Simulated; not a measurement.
Zr2CN:

```
Zr N C
1.0
     1.64498    0.94973    5.37262
    -1.64498    0.94973    5.37262
     0.00000   -1.89946    5.37262
Zr N C
2 1 1
Direct
  0.25093 0.25093 0.25093
  0.74907 0.74907 0.74907
  0.50000 0.50000 0.50000
  0.00000 0.00000 0.00000
```

The cell comes from a database or a generator and needn't be the stable form of this composition.

Base run:

| Quantity | Value |
| --- | --- |
| Program | unnamed code |
| Functional | PBEsol |
| Potentials or basis | built-in PAW |
| Cutoff | 420 eV (not typed: the program's choice for these potentials) |
| k mesh | 9 × 9 × 9 |
| Occupations | fermi-dirac, width 0.05 eV |
| Spin | no spin polarisation |
| Hubbard terms | Zr d U = 8 eV |

Its results: band gap on the k mesh none (metal or under the smearing width); pressure 5.4 GPa; largest force 0.126 eV/Å.

Q: The run is repeated on the same cell with these changes: hubbard terms from Zr d U = 8 eV to Zr d U = 4 eV. What comes out?

A: Band gap on the k mesh none (metal or under the smearing width); pressure -0.8 GPa; largest force 0.023 eV/Å.

Caveats: U without spin polarisation on a metal has little footing; the PAW data sets come from PBE, with cores solved anew for the run's functional, which leaves a small shift of forces and pressure.

Time and hardware: of two timed runs behind this (PBEsol+U band structure; inputs of 4 atoms), the shorter took 4 s of wall time and the longer 4.3 s, on 2 threads of Intel Xeon 6975P-C (Granite Rapids). Launch command: `dft run input.yaml --threads 2 --pin off --max-ram 5632MiB --backend cpu --events-out ev --progress --plain --runs-dir out`. The hosts were shared with other jobs. The program was a development build.
